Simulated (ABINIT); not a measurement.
Runs of ABINIT 10.8.3 (patched build) on PbO (Litharge). It takes space group P4/nmm (No. 129, tetragonal). Conventional cell: a = 3.990 Å, b = 3.990 Å, c = 5.010 Å, α = 90.00°, β = 90.00°, γ = 90.00°. Pb (site symmetry 4mm) has 4 O at 2.33 Å as nearest neighbours. Around O (site symmetry -4m2) lie 4 Pb at 2.33 Å. 

```csv
task,level,potentials or basis,k mesh,cutoff (eV),fine-grid cutoff,mesh quality,gap on the mesh (eV),pressure (GPa),largest force (eV/Å)
single point,LDA,JTH PAW LDA v2.0,6 × 6 × 5,626,1224.51 eV,not flagged,1.13,-3.7,0.58
single point,r2SCAN,JTH PAW PBE v2.0,3 × 3 × 2,762,1360.57 eV,coarse,2.40,-,0.26
single point,LDA,JTH PAW LDA v2.0,4 × 4 × 4,626,1224.51 eV,not flagged,1.13,-3.7,0.58
single point,PBEsol,JTH PAW PBE v2.0,6 × 6 × 5,626,1224.51 eV,not flagged,(b),-0.8,0.27
band structure,PBE,JTH PAW PBE v2.0 sp,7 × 7 × 6,626,1224.51 eV,not flagged,1.37,5.1,(a)
single point,PBE,JTH PAW PBE v2.0,3 × 3 × 2,626,1224.51 eV,coarse,2.04,2.9,0.06
single point,PBEsol,JTH PAW PBE v2.0,3 × 3 × 2,626,1224.51 eV,coarse,1.93,-0.8,0.23
```

Alike in all rows: no spin polarisation; cell as given; smearing fermi-dirac 0.05 eV.

Fill in the values left out.

(a) 0.31; (b) 1.11.

Caveats: some runs use coarse meshes; spin-orbit coupling is left out, which as a rule narrows the gap of such compounds by several tenths of an eV; an odd mesh through Γ misses points on the zone boundary, where band edges often lie (some runs); the PAW data sets were made with another functional, which shifts forces and pressure a little (some runs); this set keeps more shells in the core, which shifts pressures and gaps (some runs); the mesh misses the band edges, which the band path finds closer together (some runs).

A k mesh can miss the band edges, and the runs leave out spin-orbit coupling on Pb.

Not every run made on this cell is shown here.

Wall times with 4 atoms in the input: PBE single point, 67 s; LDA single point (2 runs), 98 s to 4 min each; PBEsol single point (2 runs), 67 s to 4.9 min each; r2SCAN single point, 3.4 min; PBE band structure, 4 min. They ran on one thread of Intel Xeon at 2.7 GHz. Launch command: `abinit run.abi > log 2>&1`. This isn't a like-for-like benchmark. The hosts were shared, so the times are rough.
